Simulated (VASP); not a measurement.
AlGaP2, 4 atoms in the cell. The typed cell holds 4 atoms: a = 3.865 Å, b = 3.865 Å, c = 5.456 Å, α = 90.00°, β = 90.00°, γ = 90.00°. The cell comes from a database or a generator and needn't be the stable form of this composition. The cell isn't the ideal one: atoms moved at random, drawn with an rms of 0.05 Å.

* Program: VASP 6.6.1
* Task: single point
* Functional: PBE
* Potentials or basis: VASP PAW PBE potentials, release 64 (Ga_d, P, Al)
* Cutoff: 520 eV
* k mesh: 7 × 7 × 5
* Occupations: fermi-dirac, width 0.05 eV
* Spin: no spin polarisation
* Further INCAR settings: ALGO = Normal; EDIFF = 1e-07; NBANDS = 21

Potentials or basis: VASP PAW PBE potentials, release 64 (Ga_d, P, Al).

Run with:

```sh
$ cat potpaw_PBE.64/Ga_d/POTCAR potpaw_PBE.64/P/POTCAR potpaw_PBE.64/Al/POTCAR > POTCAR
$ mpirun -np 1 vasp_std > vasp.out
```

Hardware: 1 thread of AMD EPYC 9R45 (Zen 5), on a shared host.

Question: How long does it take, and how much memory?

Answer: Run time: 90 s on 1 thread of AMD EPYC 9R45 (Zen 5) (shared host), peak memory 0.3 GiB. Counts: scf iterations 14, k points 123.
